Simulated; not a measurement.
Input of a run:

The input input.yaml:

```yaml
crystal:
  lattice:
    - [0.0, 3.0025, 3.0025]
    - [3.0025, 0.0, 3.0025]
    - [3.0025, 3.0025, 0.0]
  atoms:
    - { symbol: Se, position: [0.0, 0.0, 0.0] }
    - { symbol: Li, position: [0.75, 0.75, 0.75] }
    - { symbol: Li, position: [0.25, 0.25, 0.25] }
kpoints:
  mp_grid: { grid: [6, 6, 6] }
  band_path:
    path:
      - [0.0, 0.0, 0.0]
      - [0.5, 0.0, 0.5]
      - [0.5, 0.25, 0.75]
      - [0.375, 0.375, 0.75]
      - [0.0, 0.0, 0.0]
      - [0.5, 0.5, 0.5]
      - [0.625, 0.25, 0.625]
      - [0.5, 0.25, 0.75]
    npoints: 6
scf:
  occupations: { method: fermi_dirac, width: 0.05 }
hamiltonian:
  xc: pbesol
  pseudopotentials: { kind: all_electron, lapw: { basis_error: 0.002 } }
output:
  forces: true
  stress: true
  eigenvalues: true
```

Potentials or basis: all-electron LAPW, scalar-relativistic.

Run with:

```console
$ dft run input.yaml --threads 2 --pin off --max-ram 8192MiB --backend cpu --events-out ev --progress --plain --runs-dir out
```

**Question.** Predict the band gap along the path.

**Answer.** 2.84 eV, indirect (least direct gap 3.23 eV).

**Question.** Predict the pressure.

**Answer.** -1.0 GPa.

Levels at the corners of the path, in eV from the valence-band top:
```
point  band 13  band 14  band 15  band 16  band 17  band 18
    Γ     0.00     0.00     0.00     3.23     5.58     5.58
    X    -2.29    -1.45    -1.45     2.84     6.12    10.22
    W    -1.91    -1.91    -1.78     5.03     6.29     8.00
    K    -2.11    -2.08    -1.18     3.99     7.19     8.35
    Γ     0.00     0.00     0.00     3.23     5.58     5.58
    L    -2.93    -0.53    -0.53     5.02     5.90     5.90
    U    -2.11    -2.08    -1.18     3.99     7.19     8.35
    W    -1.91    -1.91    -1.78     5.03     6.29     8.00
```

As with any semilocal functional, this PBEsol gap is likely too small.

The PBEsol band structure behind this (3 atoms in its input) needed 1.2 s of wall time on 2 threads of Intel Xeon 6975P-C (Granite Rapids), with a peak memory of 0.27 GiB. The host was shared with other jobs. The program was a development build.
